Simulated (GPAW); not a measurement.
**AlFe3C in GPAW: convergence with density grid spacing (A)**

The system is AlFe3C.

```
Fe Al C
1.0
     3.78978    0.00000    0.00000
     0.00000    3.78978    0.00000
     0.00000    0.00000    3.78978
Fe Al C
3 1 1
Direct
  0.50000 0.00000 0.50000
  0.50000 0.50000 0.00000
  0.00000 0.50000 0.50000
  0.00000 0.00000 0.00000
  0.50000 0.50000 0.50000
```

The cell comes from a database or a generator and needn't be the stable form of this composition.

| Property | Result |
| --- | --- |
| Program | GPAW 26.7.0 |
| Task | convergence study |
| Functional | PBE |
| Potentials or basis | GPAW PAW data sets (gpaw-data 1.2.1) |
| Cutoff | 800 eV |
| Basis | pw |
| Grid spacing | 0.2 Å |
| k mesh | 5 × 5 × 5 |
| Occupations | fermi-dirac, width 0.05 eV |
| Spin | collinear spin, ferromagnetic start |
| Starting moments | [3.0, 3.0, 3.0, 0.0, 0.0] μB |

These are the settings of the first run; the series varies density grid spacing (A), with any setting tied to it.

Hardware: 1 thread of Arm Neoverse V2, on a shared host.

| density grid spacing (A) | energy less the tightest run, at zero smearing (meV/atom) | SCF cycles | CPU time (s) | peak memory (GiB) |
| --- | --- | --- | --- | --- |
| 0.24 | refused | - | - | - |
| 0.2 | 0.21 | 15 | 35 | 0.19 |
| 0.17 | 0.13 | 15 | 45 | 0.2 |
| 0.15 | 0.08 | 15 | 55 | 0.22 |
| 0.13 | 0.05 | 15 | 67 | 0.25 |
| 0.11 | 0.02 | 15 | 97 | 0.3 |
| 0.09 | 0.00 | 15 | 170 | 0.47 |

Against the tightest run, the energy stays within 1 meV/atom from 0.2 on. The tightest run that finished is the yardstick and may itself not be fully converged.
